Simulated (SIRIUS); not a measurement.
## MgSe under changes of volume

One of the cells (26.693 Å³/atom); the others are scaled copies at fixed shape and fractional positions:

```
CELL_PARAMETERS angstrom
0.00000 2.98859 2.98859
2.98859 0.00000 2.98859
2.98859 2.98859 0.00000
ATOMIC_POSITIONS crystal
Se 0.75000 0.75000 0.75000
Mg 0.00000 0.00000 0.00000
```

The cell comes from a database or a generator and needn't be the stable form of this composition.

| Item | Value |
| --- | --- |
| Program | SIRIUS 7.12.0 |
| Functional | PBEsol |
| Potentials or basis | all-electron FP-LAPW |
| Cutoff | 168 eV |
| Basis | apw+lo standard |
| k mesh | 8 × 8 × 8 |
| Occupations | fermi-dirac, width 0.05 eV |
| Spin | no spin polarisation |

```tsv
volume (Å³/atom)	energy over the lowest point (meV/atom)	gap on the mesh (eV)
24.600	13.47	2.79
25.123	?	?
25.646	0.00	2.61
26.693	0.06	2.44
27.216	4.51	2.36
27.740	11.53	2.28
```

Task: What does the run at 25.123 Å³/atom give?

Result: Energy over the lowest point 4.86 meV/atom; gap on the mesh 2.70 eV.

Worked out: A Birch-Murnaghan fit of order 3 (a polynomial in V^(-2/3)) to the other rows has its minimum at 26.16 Å³/atom with B0 = V·E''(V) = 47 GPa and B' = 3.4. It gives 4.89 meV/atom at 25.123 Å³/atom, against the run's 4.86. A straight line through the other rows of the gap, of slope -4.24 eV per unit of ln V (its deformation potential), gives 2.70 eV, against the run's 2.70.

Energies are extrapolated to zero smearing.

Spin-orbit coupling on Se is left out.

Cost: 6 timed runs behind this (PBEsol equation of state; inputs of 2 atoms) took 46 to 52 s of wall time each (median 48 s), on one thread of Arm Neoverse V1. The hosts were shared, so the times are rough.
